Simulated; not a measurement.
The system is Cu2O (Cuprite).

```xyz
6
Lattice="4.2600 0.0000 0.0000 0.0000 4.2600 0.0000 0.0000 0.0000 4.2600" Properties=species:S:1:pos:R:3 pbc="T T T"
Cu    3.1950    1.0650    3.1950
Cu    3.1950    3.1950    1.0650
Cu    1.0650    3.1950    3.1950
Cu    1.0650    1.0650    1.0650
O     2.1300    2.1300    2.1300
O     0.0000    0.0000    0.0000
```

| Item | Value |
| --- | --- |
| Program | unnamed code |
| Task | relaxation of cell and atoms |
| Functional | BLYP |
| Potentials or basis | built-in PAW |
| Cutoff | 420 eV (not typed: the program's choice for these potentials) |
| k mesh | 6 × 6 × 6 |
| Occupations | fermi-dirac, width 0.05 eV |
| Spin | no spin polarisation |

At the start: volume 12.88 Å³/atom.

**Question.** Where does the relaxation end?

**Answer.** It ends after 7 steps and the volume is 13.86 Å³/atom (+7.5 %); space group Pn-3m (No. 224, to 0.05 Å).

Step by step:
```
step  energy change (eV)  largest force (eV/Å)  volume (Å³)
   1              0.0000                0.0000        77.31
   2             -0.0928                0.0000        79.85
   3             -0.1235                0.0000        82.54
   4             -0.1230                0.0000        82.85
   5             -0.1454                0.0000        82.85
   6             -0.1449                0.0000        83.14
   7             -0.1456                0.0000        83.14
```

Final structure:
```cif
data_structure
_symmetry_space_group_name_H-M 'P 1'
_symmetry_Int_Tables_number 1
_cell_length_a 4.3646
_cell_length_b 4.3646
_cell_length_c 4.3646
_cell_angle_alpha 90.000
_cell_angle_beta 90.000
_cell_angle_gamma 90.000
_cell_volume 83.14
loop_
_atom_site_label
_atom_site_type_symbol
_atom_site_fract_x
_atom_site_fract_y
_atom_site_fract_z
_atom_site_occupancy
Cu1 Cu 0.75000 0.25000 0.75000 1
Cu2 Cu 0.75000 0.75000 0.25000 1
Cu3 Cu 0.25000 0.75000 0.75000 1
Cu4 Cu 0.25000 0.25000 0.25000 1
O1 O 0.50000 0.50000 0.50000 1
O2 O 0.00000 0.00000 0.00000 1
```

Caveat: the plane-wave basis is chosen anew once the cell has moved, so the energies of steps on either side of that aren't comparable; the pressure holds a Pulay correction of +0.5 GPa for the finite cutoff; the PAW data sets come from PBE, with cores solved anew for the run's functional, which leaves a small shift of forces and pressure.

Cost: the BLYP cell relaxation behind this (6 atoms in its input) took 40 s of wall time on 2 threads of Intel Xeon at 2.5 GHz (Skylake/Cascade Lake), with a peak memory of 0.44 GiB. The command was `dft run input.yaml --threads 2 --pin off --max-ram 5632MiB --backend cpu --events-out ev --progress --plain --runs-dir out`. The host was shared with other jobs. The program was a development build.
